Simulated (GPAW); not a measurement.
**Mg4Cd3 in GPAW: convergence with smearing width (eV)**

Mg4Cd3, a slab with vacuum:

```xyz
7
Lattice="3.3143 0.0000 0.0000 0.0000 3.3143 0.0000 0.0000 0.0000 26.5066" Properties=species:S:1:pos:R:3 pbc="T T T"
Mg    1.6571    1.6571    7.5000
Cd    0.0000    0.0000    9.4178
Mg    1.6571    1.6571   11.3355
Cd    0.0000    0.0000   13.2533
Mg    1.6571    1.6571   15.1711
Cd    0.0000    0.0000   17.0888
Mg    1.6571    1.6571   19.0066
```

```yaml
Program: GPAW 26.7.0
Task: single point
Functional: PBE
Dispersion: D3(BJ)
Potentials_or_basis: GPAW PAW data sets (gpaw-data 1.2.1), other valence
Cutoff: 600 eV
Basis: pw
k_mesh: 8 × 8 × 1
Occupations: fermi-dirac, width 0.4 eV
Spin: no spin polarisation
```

These are the settings of the first run; the series varies smearing width (eV), with any setting tied to it.

Hardware: 1 thread of Intel(R) Xeon(R) Processor @ 2.50GHz (Skylake/Cascade Lake), with other jobs on the host.

**Question.** The values tried are 0.4, 0.25, 0.15, 0.1, 0.05, 0.02, loosest first. From which on does the energy stay within 1 meV/atom of the tightest run that finished?

**Answer.** From 0.1 on.

| smearing width (eV) | energy less the tightest run, at zero smearing (meV/atom) | largest force (eV/Å) | work function (eV) | SCF cycles | CPU time (s) | peak memory (GiB) |
| --- | --- | --- | --- | --- | --- | --- |
| 0.4 | -0.09 | 0.038 | 3.736 | 13 | 180 | 0.38 |
| 0.25 | -1.26 | 0.062 | 3.628 | 13 | 180 | 0.38 |
| 0.15 | -1.12 | 0.082 | 3.578 | 13 | 180 | 0.38 |
| 0.1 | -0.55 | 0.091 | 3.566 | 13 | 190 | 0.38 |
| 0.05 | -0.17 | 0.091 | 3.566 | 13 | 190 | 0.38 |
| 0.02 | 0.00 | 0.076 | 3.597 | 14 | 190 | 0.38 |

Not settled before the last step: the largest force (to 0.005 eV/Å), the work function (to 0.02 eV). Narrower smearing needs a denser k mesh, so at a fixed mesh the narrowest width isn't the most accurate. The tightest run that finished is the yardstick and may itself not be fully converged.
